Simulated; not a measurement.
# In2Si2O7: the gap from level to level

A database entry relaxed whole under r2SCAN at zero pressure (C2/m, No. 12):

```
CELL_PARAMETERS angstrom
3.32598 -4.31734 0.00432
3.32598 4.31734 0.00432
-1.05219 0.00000 4.59169
ATOMIC_POSITIONS crystal
In 0.69229 0.30771 0.00000
In 0.30771 0.69229 0.00000
Si 0.22006 0.22006 0.41014
Si 0.77994 0.77994 0.58986
O 0.00000 0.00000 0.50000
O 0.38963 0.38963 0.71716
O 0.61037 0.61037 0.28284
O 0.07908 0.39053 0.21851
O 0.60947 0.92092 0.78149
O 0.92092 0.60947 0.78149
O 0.39053 0.07908 0.21851
```

Its volume is 11.99 Å³ an atom, +0.9 % against the entry's 11.89, a measured cell (2000, 300 K).

Single points on this cell with plane-wave PAW DFT (r2SCAN 500 eV, hybrids 420 eV; fermi-dirac occupations of width 0.020 eV; no moments): r2SCAN on a 4×4×6 Γ-centred mesh; r2SCAN with spin-orbit coupling on a 2×2×2 Γ-centred mesh; HSE06 on a 2×2×2 Γ-centred mesh; PBE0 on a 2×2×2 Γ-centred mesh.

**Question.** What does each level give for gap and charges?

**Answer.** The runs give:

```json
{"level": "r2SCAN", "gap (eV), or kind": "3.63", "pressure (GPa)": "0.0", "Bader charge of In (e)": "+2.06", "Bader charge of Si (e)": "+3.34", "Bader charge of O (e)": "-1.54"}
{"level": "r2SCAN with spin-orbit coupling", "gap (eV), or kind": "3.63", "pressure (GPa)": "-0.1", "Bader charge of In (e)": "+2.06", "Bader charge of Si (e)": "+3.34", "Bader charge of O (e)": "-1.54"}
{"level": "HSE06", "gap (eV), or kind": "4.72", "pressure (GPa)": "-0.4", "Bader charge of In (e)": "+2.08", "Bader charge of Si (e)": "+3.32", "Bader charge of O (e)": "-1.54"}
{"level": "PBE0", "gap (eV), or kind": "5.47", "pressure (GPa)": "-0.6", "Bader charge of In (e)": "+2.07", "Bader charge of Si (e)": "+3.32", "Bader charge of O (e)": "-1.54"}
```

Under r2SCAN the gap is 3.63 eV, over mesh and band path. HSE06 moves it by +1.09 eV and PBE0 by +1.84 eV; PBE0 keeps its exact exchange at long range, which widens the gap over HSE06's by 0.75 eV on their common mesh. Spin-orbit coupling moves the r2SCAN gap by +0.00 eV.

Caveats: the relaxation kept the start's symmetry; HSE06 is read on its mesh and at the zone's corners, PBE0 on its mesh alone; hybrid pressures are good to a few tenths of a GPa; pressure is positive in compression.

Run times: 5 timed runs behind this (inputs of 11 atoms) took 29 to 90 s of wall time each (median 45 s), on 4 threads of Intel Xeon Platinum 8375C (Ice Lake). Launch command: `dft run input.yaml --threads 4 --pin off --max-ram 10240MiB --backend cpu --events-out ev --progress --plain --runs-dir out`. The hosts were shared, so the times are rough. The program was a development build.
